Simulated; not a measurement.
The calculation used DFT PBE, scalar-relativistic, plane waves, PAW. All cells share a 420 eV cutoff and Γ-centred k meshes spaced at most about 0.3 Å⁻¹ (2π included). No spin polarisation.

Temperature and zero-point effects are left out.

Compare these two cells of CdS, each relaxed at this level.

A.

```yaml
crystal:
  lattice:
    - [-1.85888, 1.85888, 3.25064]
    - [1.85888, -1.85888, 3.25064]
    - [1.85888, 1.85888, -3.25064]
  atoms:
    - { symbol: Cd, position: [0.67722, 0.67722, 0.00000] }
    - { symbol: S, position: [0.07225, 0.07225, 0.00000] }
```

B.

```yaml
crystal:
  lattice:
    - [0.00000, 2.96321, 2.96321]
    - [2.96321, 0.00000, 2.96321]
    - [2.96321, 2.96321, 0.00000]
  atoms:
    - { symbol: Cd, position: [0.00000, 0.00000, 0.00000] }
    - { symbol: S, position: [0.75000, 0.75000, 0.75000] }
```

Problem. Which form is favoured at zero pressure, and by what margin per atom?

Solution. B is lower, by 130 meV/atom. A has space group I4mm (No. 107), 22.5 Å³/atom and a gap of 0.49 eV on its mesh; B has the zinc blende type, space group F-43m (No. 216), 26.0 Å³/atom and a gap of 1.04 eV. Counting S atoms around Cd (those within 1.25 times the shortest such distance or 1.15 times the sum of covalent radii), A has Cd 5 and B has Cd 4. The lower one is the more open, so pressure narrows the difference. Origin: A, invented, then shaken at random and relaxed again; B, reached from a cell as deposited in COD, among other starts. The lowest form computed isn't among them: it has the wurtzite type, space group P6_3mc (No. 186), 26.0 Å³/atom, is reached from a cell as deposited in COD and lies 1 meV/atom below the best shown.

Kohn–Sham gaps at this level usually fall short of measured ones. Cells relaxed within their symmetry can be saddle points. Some types were kept out of the candidates beforehand, so the set may lack a known form.
